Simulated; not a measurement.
## Pressure against volume: SrHg

Space group Pm-3m (No. 221). a = 3.955 Å, b = 3.955 Å, c = 3.955 Å, α = 90.00°, β = 90.00°, γ = 90.00°
```json
{"atom": "Sr", "site": "1b", "symmetry": "m-3m", "x": "0.5000", "y": "0.5000", "z": "0.5000"}
{"atom": "Hg", "site": "1a", "symmetry": "m-3m", "x": "0.0000", "y": "0.0000", "z": "0.0000"}
```

The runs use the primitive cell with vectors (3.955, 0.000, 0.000), (0.000, 3.955, 0.000), (0.000, 0.000, 3.955) Å, to which the k mesh refers.

The cell is COD entry 1523313, as deposited and not checked against the literature; nothing was relaxed.

Spin–orbit coupling is left out, though it moves levels of the heavy atoms by tenths of an eV or more.

Methods: DFT, PBE, all-electron LAPW, scalar-relativistic; DFT, PBE, PAW with the program's default frozen-core files, scalar-relativistic.

For LAPW: a Γ-centred 8×8×8 k mesh, Fermi–Dirac smearing of 0.08 eV, basis error target 1 meV/atom, no spin polarisation. PAW takes a cutoff of 420 eV at this cell. The runs share mesh, smearing and spin set-up. Plane-wave (PAW) pressures include the program's estimate of the Pulay term.

The cell above is scaled evenly, with fractional coordinates and shape held.

| V/V(cell) | V (Å³/atom) | P, LAPW (GPa) | P, PAW (GPa) |
| --- | --- | --- | --- |
| 0.9405 | 29.092 | 3.71 | 3.71 |
| 0.9700 | 30.004 | 2.42 | 2.42 |
| 1.0000 | 30.932 | 1.31 | 1.31 |
| 1.0300 | 31.860 | 0.38 | 0.38 |
| 1.0600 | 32.788 | -0.40 | -0.40 |

**Question.** What do Birch–Murnaghan fits to the pressures give?

**Answer.** LAPW: V0 = 32.29 Å³/atom, B0 = 27 GPa, B0′ = 5.0; PAW: V0 = 32.30 Å³/atom, B0 = 27 GPa, B0′ = 5.0.

PAW's V0 lies 0.01 % from the all-electron value and its B0 -0.1 %. Symmetry fixes shape and coordinates here, so this is the relaxed modulus.

Cost: 10 timed runs behind this (inputs of 2 atoms) took 3 to 11 s of wall time each (median 6.5 s), on one thread (processor not recorded). The program was a development build.
